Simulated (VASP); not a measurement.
Something may be wrong with this VASP 6.6.1 calculation of LiPd.

Contents of run.py:

```python
from ase.calculators.vasp import Vasp
from ase.filters import FrechetCellFilter
from ase.optimize import FIRE
from ase.spacegroup import crystal

atoms = crystal(
    ['Pd', 'Li'],
    basis=[[0.0, 0.0, 0.5], [0.6666666667, 0.3333333333, 0.0]],
    spacegroup=187,
    setting=1,
    cellpar=[2.7673, 2.7673, 4.1306, 90.0, 90.0, 120.0],
    primitive_cell=True,
)
calc = Vasp(
    directory='calc',
    xc='blyp',
    pp='PBE',
    setups='recommended',
    prec='Accurate',
    encut=600,
    ediff=1e-06,
    ismear=-1,
    sigma=0.1,
    lreal=False,
    lasph=True,
    nelm=80,
    algo='Fast',
    isif=2,
    lwave=False,
    lcharg=False,
    ivdw=13,
    vdw_s6=1.0,
    vdw_s8=2.34076671,
    vdw_a1=0.44488865,
    vdw_a2=4.0933009,
    kpts=[11, 11, 7],
    gamma=True,
)
atoms.calc = calc
opt = FIRE(FrechetCellFilter(atoms), trajectory='relax.traj')
converged = opt.run(fmax=0.01, steps=2)
print('converged:', converged)

print('energy (eV):', atoms.get_potential_energy())
print('free energy (eV):', atoms.get_potential_energy(force_consistent=True))
print('forces (eV/A):')
print(atoms.get_forces())
print('stress (eV/A^3, Voigt):', atoms.get_stress())
print('Fermi level (eV):', calc.get_fermi_level())
print('cell (A, degrees):', atoms.cell.cellpar())
print('volume (A^3):', atoms.get_volume())
print('scaled positions:')
print(atoms.get_scaled_positions())
```

Potentials or basis: VASP PAW PBE potentials, release 64 (Pd, Li_sv).

Command:

```bash
$ python run.py
```

Output:

```text
Step     Time          Energy          fmax
FIRE:    0 --:--:--       -7.827839        0.366431
FIRE:    1 --:--:--       -7.830780        0.327322
FIRE:    2 --:--:--       -7.835589        0.254730
converged: False
energy (eV): -7.8246873599999995
free energy (eV): -7.83558915
forces (eV/A):
[[-0.  0.  0.]
 [ 0. -0.  0.]]
stress (eV/A^3, Voigt): [-0.01845132 -0.01845132  0.01307282 -0.         -0.         -0.        ]
Fermi level (eV): 6.59211772
cell (A, degrees): [  2.78200104   2.78200104   4.11943365  90.          90.
 120.        ]
volume (A^3): 27.611037099638075
scaled positions:
[[0.         0.         0.5       ]
 [0.66666667 0.33333333 0.        ]]
```

OUTCAR:

```text
ENCUT = 600.000000
[... 553 lines left out ...]
  free  energy   TOTEN  =        -7.8355891528 eV

  energy  without entropy=       -7.8137855749  energy(sigma->0) =       -7.82468736
```

**Question.** How did it end, and where is the flaw?

**Answer.** The run did not converge. The input holds a flaw that was put in on purpose: too few ionic steps.

Cost: the BLYP+D4 cell relaxation behind this (2 atoms in its input) lasted 1.8 min of wall time on one MPI rank of Intel Xeon Platinum 8259CL (Skylake/Cascade Lake). The host was shared with other jobs.
